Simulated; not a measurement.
The system is NiO2.

```
Ni O
1.0
     1.40213    0.80952    6.97429
    -1.40213    0.80952    6.97429
     0.00000   -1.61904    6.97429
Ni O
1 2
Direct
  0.00000 0.00000 0.00000
  0.37879 0.37879 0.37879
  0.62121 0.62121 0.62121
```

The cell comes from a database or a generator and needn't be the stable form of this composition.

Base run:

```yaml
Program: an electronic-structure code
Functional: PBE
Potentials_or_basis: built-in PAW
Cutoff: "420 eV (not typed: the program's choice for these potentials)"
k_mesh: 9 × 9 × 9
Occupations: fermi-dirac, width 0.05 eV
Spin: collinear spin, ferromagnetic start
Starting_moments: "[1.0, 0.0, 0.0] μB"
Fixed_moment: 1 μB
```

Its results: pressure 4.7 GPa; site moments Ni +0.60; O +0.16 μB; largest force 0.116 eV/Å.

Question: The run is repeated on the same cell with these changes: fixed moment from 1 μB to 0.2 μB; moments at the start from [1.0, 0.0, 0.0] to [0.2, 0.0, 0.0]. What comes out?

Answer: Pressure 1.5 GPa; site moments Ni +0.13; O +0.03 μB; largest force 0.033 eV/Å.

Caveats: the total moment is fixed, so each spin has its own Fermi level; the thresholds are loose for stress; a cell with one magnetic atom can't hold antiferromagnetic order, which such compounds often take (some runs).

Of two timed runs behind this (PBE single point; inputs of 3 atoms), the shorter needed 5.8 s of wall time and the longer 6.4 s, on 2 threads of Arm Neoverse V2. Launch command: `dft run input.yaml --threads 2 --pin off --max-ram 5632MiB --backend cpu --events-out ev --progress --plain --runs-dir out`. The hosts were shared, and the program was a development build.
